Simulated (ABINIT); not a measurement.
Here is an ABINIT 10.8.3 (patched build) calculation.

File run.abi:

```
pp_dirpath "./"
pseudos "La.GGA_PBE-JTH.xml, N.GGA_PBE-JTH.xml"

acell 4.458485 4.458485 3.756109 Angstrom
rprim
     1.0000000000     0.0000000000     0.0000000000
     0.0000000000     1.0000000000     0.0000000000
     0.0000000000     0.0000000000     1.0000000000
ntypat 2
znucl 57 7
natom 4
typat 1 1 2 2
xred
     0.0000000000     0.5000000000     0.7385100000
     0.5000000000     0.0000000000     0.2614900000
     0.0000000000     0.0000000000     0.0000000000
     0.5000000000     0.5000000000     0.0000000000

ecut 26.0
pawecutdg 48.0
pawxcdev 0

kptopt 1
ngkpt 6 6 7
nshiftk 1
shiftk 0.0 0.0 0.0

ixc 11

nband 23
occopt 3
tsmear 0.05 eV

nstep 100
tolvrs 1.0e-9

iomode 3
prtwf 0
prteig 0
prtebands 0
enunit 2
prtden 1
prtvha 1
prtvclmb 1
prtpot 1
```

Potentials or basis: JTH PAW PBE v2.0.

Launch:

```console
$ abinit run.abi > log 2>&1
```

(1) What does it give for the largest force?

(2) What does it give for the band gap on the k mesh?

(3) Estimate the pressure.

Results:

(1) 0.042 eV/Å.

(2) 1.68 eV, indirect (least direct gap 1.94 eV).

(3) 0.8 GPa.

Caveat: spin-orbit coupling is left out, which moves the levels of the heavy elements; an odd mesh through Γ misses points on the zone boundary, where band edges often lie.

Timing: the PBE single point behind this (4 atoms in its input) needed 2.7 min on one thread of Arm Neoverse V1. The host was shared with other jobs.
